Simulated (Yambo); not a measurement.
# AlP (F-43m) in Yambo: a series of runs, part 2 of 2

Yambo 5.3.0. Earlier steps stand in the parts before.

### Step 5. Optical spectrum, PBEsol (cell stretched)

The input, optics1.in:

```
optics
chi
Chimod= "HARTREE"
% BndsRnXd
 1 | 29 |
%
NGsBlkXd= 3 Ry
% LongDrXd
 1 | 0 | 0 |
%
% QpntsRXd
 1 | 1 |
%
% EnRngeXd
 0 | 20 | eV
%
% DmRngeXd
 0.1 | 0.1 | eV
%
ETStpsXd= 200
```

The input, scf.in:

```
&CONTROL
  calculation = 'scf'
  prefix = 'pwscf'
  outdir = './tmp'
  pseudo_dir = './pseudo'
/
&SYSTEM
  ibrav = 0
  nat = 2
  ntyp = 2
  ecutwfc = 44
  nbnd = 9
  occupations = 'smearing'
  smearing = 'fd'
  degauss = 0.00367493
  force_symmorphic = .true.
/
&ELECTRONS
  conv_thr = 4d-10
  electron_maxstep = 120
  mixing_beta = 0.5
/
ATOMIC_SPECIES
P     30.9738 P.upf
Al    26.9815 Al.upf
CELL_PARAMETERS angstrom
   0.0000000000    2.7963236656    2.7963236656
   2.7963236656    0.0000000000    2.7963236656
   2.7963236656    2.7963236656    0.0000000000
ATOMIC_POSITIONS crystal
P      0.7500000000    0.7500000000    0.7500000000
Al     0.0000000000    0.0000000000    0.0000000000
K_POINTS automatic
8 8 8 0 0 0
```

The input, nscf.in:

```
&CONTROL
  calculation = 'nscf'
  prefix = 'pwscf'
  outdir = './tmp'
  pseudo_dir = './pseudo'
/
&SYSTEM
  ibrav = 0
  nat = 2
  ntyp = 2
  ecutwfc = 44
  nbnd = 124
  occupations = 'fixed'
  force_symmorphic = .true.
/
&ELECTRONS
  conv_thr = 1d-08
  diago_full_acc = .true.
  diago_thr_init = 1d-06
/
ATOMIC_SPECIES
P     30.9738 P.upf
Al    26.9815 Al.upf
CELL_PARAMETERS angstrom
   0.0000000000    2.7963236656    2.7963236656
   2.7963236656    0.0000000000    2.7963236656
   2.7963236656    2.7963236656    0.0000000000
ATOMIC_POSITIONS crystal
P      0.7500000000    0.7500000000    0.7500000000
Al     0.0000000000    0.0000000000    0.0000000000
K_POINTS automatic
6 6 6 0 0 0
```

Potentials or basis: PseudoDojo 0.4.1 SR PBEsol standard.

Launch:

```sh
OMP_NUM_THREADS=1 pw.x -in scf.in > scf.out
OMP_NUM_THREADS=1 pw.x -in nscf.in > nscf.out
cd tmp/pwscf.save; p2y; mv SAVE ../..; cd ../..
OMP_NUM_THREADS=1 yambo
OMP_NUM_THREADS=1 yambo -F optics1.in -J optics1 -C optics1_out
```

Yambo's report:

```text
[... sections 02.01 to 02.04 as in the set-up run ...]

  [02.05] Energies & Occupations
  ==============================

  [X] === General ===
  [X] Electronic Temperature                        :  0.000000  0.000000 [eV K]
  [X] Bosonic    Temperature                        :  0.000000  0.000000 [eV K]
  [X] Finite Temperature mode                       : no
  [X] El. density                                   :  0.18294E+24 [cm-3]
  [X] Fermi Level                                   :  4.310040 [eV]

  [X] === Gaps and Widths ===
  [X] Conduction Band Min                           :  1.566779 [eV]
  [X] Valence Band Max                              :  0.000000 [eV]
  [X] Filled Bands                                  :   4
  [X] Empty Bands                                   :    5  124
  [X] Direct Gap                                    :  2.582796 [eV]
  [X] Direct Gap localized at k                     :  1
  [X] Indirect Gap                                  :  1.566779 [eV]
  [X] Indirect Gap between kpts                     :   1  13
  [X] Last valence band width                       :  2.498678 [eV]
  [X] 1st conduction band width                     :  2.367738 [eV]

 [03] Transferred momenta grid and indexing
 ==========================================

 IBZ Q-points                                      :  16
 BZ  Q-points                                      :  216

 K/Q-points units:
 rlu = crystal or reduced units; cc = cartesian coordinates; iku = interal k-units

 Q [ 1]         [rlu]:  0.000000  0.000000  0.000000
 Q [ 2]         [rlu]:  0.59255E-17  0.59255E-17  0.16667
 Q [ 3]         [rlu]:  0.11851E-16  0.11851E-16  0.33333
 Q [ 4]         [rlu]:  0.11538E-17  0.11538E-17 -0.50000
 Q [ 5]         [rlu]:  0.19654E-17  0.16667      0.16667
 Q [ 6]         [rlu]:  0.59255E-17  0.16667      0.33333
 Q [ 7]         [rlu]:  0.73055E-16  0.16667      0.50000
 Q [ 8]         [rlu]: -0.76714E-17  0.16667     -0.33333
 Q [ 9]         [rlu]: -0.11851E-16  0.16667     -0.16667
 Q [10]         [rlu]:  0.39308E-17  0.33333      0.33333
 Q [11]         [rlu]:  0.59255E-17  0.33333      0.50000
 Q [12]         [rlu]:  0.22984E-16  0.33333     -0.33333
 Q [13]         [rlu]: -0.58962E-17 -0.50000     -0.50000
 Q [14]         [rlu]:  0.166667  0.333333  0.500000
 Q [15]         [rlu]:  0.166667  0.333333 -0.333333
 Q [16]         [rlu]:  0.166667 -0.500000 -0.333333

 [WARNING] [Xd] User bands 1-29 break level degeneracy

 [04] Dipoles
 ============

  [04.01] Setup: observables and procedures
  =========================================

  [WF-Oscillators/G space/Transverse up loader] Normalization (few states)  min/max  :  0.17478E-16   1.0000

  [WR./optics1//ndb.dipoles]------------------------------------------------------
   Brillouin Zone Q/K grids (IBZ/BZ)                :   16  216   16  216
   RL vectors                                       :  1989 [WF]
   Fragmentation                                    : yes
   Electronic Temperature                           :  0.000000 [K]
   Bosonic    Temperature                           :  0.000000 [K]
   DIP band range                                   :   1  29
   DIP band range limits                            :   4   5
   DIP e/h energy range                             : -1.000000 -1.000000 [eV]
   RL vectors in the sum                            :  1989
   [r,Vnl] included                                 : yes
   Bands ordered                                    : yes
   Direct v evaluation                              : no
   Approach used                                    : G-space v
   Dipoles computed                                 : R V P [G-space]
   Wavefunctions                                    : Perdew, Burke & Ernzerhof SOL(X)+Perdew, Burke & Ernzerhof SOL(C)

  [WARNING] [r,Vnl^pseudo] included in position and velocity dipoles.

  [WARNING] In case H contains other non local terms, these are neglected

 [05] Optics
 ===========

 [X-CG] R(p) Tot o/o(of R):   1237  21600    100
```

What came out:

```yaml
Band_gap_on_the_k_mesh_mean-field_level: 1.57 eV, indirect (least direct gap 2.58 eV)
Electronic_dielectric_constant_along_the_field: 8.95
Electronic_dielectric_constant_along_the_field_independent_particles: 10.20
```

Dielectric function (along the field direction of the input):
```tsv
energy (eV)	real part	imaginary part
0.30	8.99	0.18
0.90	9.34	0.21
1.61	10.38	0.31
2.31	13.22	0.91
3.02	19.97	4.14
3.62	10.06	7.77
4.32	-2.25	46.41
5.03	-3.50	7.09
5.73	-1.78	6.14
6.33	-0.86	7.16
7.04	-3.62	9.00
7.74	-4.97	4.28
8.44	-3.17	1.71
9.05	-1.62	1.69
9.75	-1.56	1.34
10.45	-1.50	1.48
11.16	-1.17	0.87
11.76	-0.80	0.43
12.46	-0.84	0.73
13.17	-0.35	0.60
13.87	-0.39	0.34
14.47	-0.20	0.30
15.18	0.00	0.23
15.88	0.04	0.23
16.58	0.13	0.32
17.19	0.16	0.26
17.89	0.24	0.27
18.59	0.18	0.14
19.30	0.30	0.20
20.00	0.38	0.12
```

Caveat: spectra need much finer meshes, so this one isn't converged; these spectra lack excitons. A k mesh can miss the band edges.

### Step 6. Optical spectrum by the Bethe-Salpeter equation, PBEsol (cell stretched)

The input, bse2.in:

```
optics
bse
bss
rim_cut
em1s
RandQpts= 1000000
RandGvec= 50 RL
Chimod= "HARTREE"
% BndsRnXs
 1 | 29 |
%
NGsBlkXs= 5 Ry
% LongDrXs
 1 | 0 | 0 |
%
BSKmod= "SEX"
BSEmod= "retarded"
BSSmod= "d"
% BSEQptR
 1 | 1 |
%
% BSEBands
 3 | 6 |
%
BSENGexx= 20 Ry
BSENGBlk= 5 Ry
% BEnRange
 0 | 20 | eV
%
% BDmRange
 0.1 | 0.1 | eV
%
BEnSteps= 200
% BLongDir
 1 | 0 | 0 |
%
BSEprop= "abs"
WRbsWF
% KfnQP_E
 0.92 | 1.0 | 1.0 |
%
```

scf.in is that of step 5.

nscf.in is that of step 5.

Potentials or basis: PseudoDojo 0.4.1 SR PBEsol standard.

Launch:

```sh
OMP_NUM_THREADS=1 pw.x -in scf.in > scf.out
OMP_NUM_THREADS=1 pw.x -in nscf.in > nscf.out
cd tmp/pwscf.save; p2y; mv SAVE ../..; cd ../..
OMP_NUM_THREADS=1 yambo
mkdir -p bse2; ln -s $PWD/g0w00/ndb.RIM bse2/
OMP_NUM_THREADS=1 yambo -F bse2.in -J bse2 -C bse2_out
OMP_NUM_THREADS=1 ypp -J bse2 -C bse2_out -e s -b 1
```

Yambo's report:

```text
[... sections 02.01 to 02.04 as in the set-up run ...]

  [02.05] Energies & Occupations
  ==============================

  [X] === General ===
  [X] Electronic Temperature                        :  0.000000  0.000000 [eV K]
  [X] Bosonic    Temperature                        :  0.000000  0.000000 [eV K]
  [X] Finite Temperature mode                       : no
  [X] El. density                                   :  0.18294E+24 [cm-3]
  [X] Fermi Level                                   :  4.310040 [eV]

  [X] === Gaps and Widths ===
  [X] Conduction Band Min                           :  1.566779 [eV]
  [X] Valence Band Max                              :  0.000000 [eV]
  [X] Filled Bands                                  :   4
  [X] Empty Bands                                   :    5  124
  [X] Direct Gap                                    :  2.582796 [eV]
  [X] Direct Gap localized at k                     :  1
  [X] Indirect Gap                                  :  1.566779 [eV]
  [X] Indirect Gap between kpts                     :   1  13
[... 300 lines left out ...]
    [K] Exchange                                     : yes [res]
    [K] Correlation                                  : yes [res]
    [K] Kernel`s coupling                            : no
    [K] Exchange                                     : no [cpl]
    [K] Correlation                                  : no [cpl]
    [K] W interaction is bare                        : no
    [K] ALDA kernel in R-space                       : no
    [K] RL vectors                                   :   531 [exchange]
    [K] RL vectors                                   :   65 [correlation]
    [K] E/h energy range                             : -1.000000 -1.000000 [eV]
    [K] Coupling range                               :  100.0000  100.0000 [o/o]
    [W] Interaction is diagonal                      : no
    [W] Matrix size                                  :   65
    [W] Bands                                        :   1  29
    [W] e/h energy range                             : -1.000000 -1.000000 [eV]
    [W] Poles                                        :  100.0000 [o/o]
    [W] RL vectors in the sum                        :  1989
    [W] [r,Vnl] included                             : yes
    [W] Field direction                              :  0.100000E-4   0.00000      0.00000
    [W] Coulomb Cutoff                               : none
    [W] Hxc Kernel                                   : HARTREE
    [RIM] RL components                              :   51 [col]
    [RIM] Random points                              :  1000000 [col]
    [SOC] Perturbative SOC                           : no
    [K] Kernel long-range exchange                   : BAR
    [BSS] Eigenstates included                       : yes
    [BSS] Field direction                            :  0.100000E-4   0.00000      0.00000
    [BSS] Eigenstates computed                       :   864
    [BSS] Number of BSE matrices                     :  1
```

Results:

```yaml
Band_gap_on_the_k_mesh_mean-field_level: 1.57 eV, indirect (least direct gap 2.58 eV)
Exciton_binding_energy: 0.19 eV
Lowest_exciton_energy: 3.31 eV
Lowest_bright_exciton_energy: 3.31 eV
```

Dielectric function (along the field direction of the input):
```tsv
energy (eV)	real part	imaginary part
0.30	8.32	0.02
1.31	9.01	0.12
2.31	11.27	0.39
3.32	18.06	8.40
4.42	13.68	19.55
5.43	-8.35	4.77
6.43	-2.80	5.43
7.54	-5.02	2.86
8.54	-2.93	0.29
9.55	-1.54	0.09
10.65	-0.89	0.05
11.66	-0.47	0.03
12.66	-0.20	0.02
13.77	0.02	0.02
14.77	0.17	0.01
15.78	0.28	0.01
16.88	0.39	0.01
17.89	0.46	0.01
18.89	0.52	0.01
20.00	0.57	0.00
```

Lowest exciton energies (eV): 3.31, 3.31, 3.86, 3.86, 3.86, 3.88, 3.88, 3.88

Excitons:
| energy (eV) | strength (relative to the strongest) |
| --- | --- |
| 3.312 | 0.092 |
| 3.313 | 0.088 |
| 3.863 | 0.0001 |
| 3.864 | 0.001 |
| 3.865 | 1 |
| 3.884 | 3.4e-08 |
| 3.884 | 2.4e-06 |
| 3.885 | 2.4e-09 |
| 3.890 | 1.4e-06 |
| 3.890 | 0.00017 |
| 3.990 | 2.4e-05 |
| 3.991 | 0.25 |

Caveat: the scissor is the correction of the direct gap in an earlier G0W0 run on the same states; exciton energies and binding change strongly with the k mesh and aren't converged on this one; spectra need much finer meshes, so this one isn't converged.
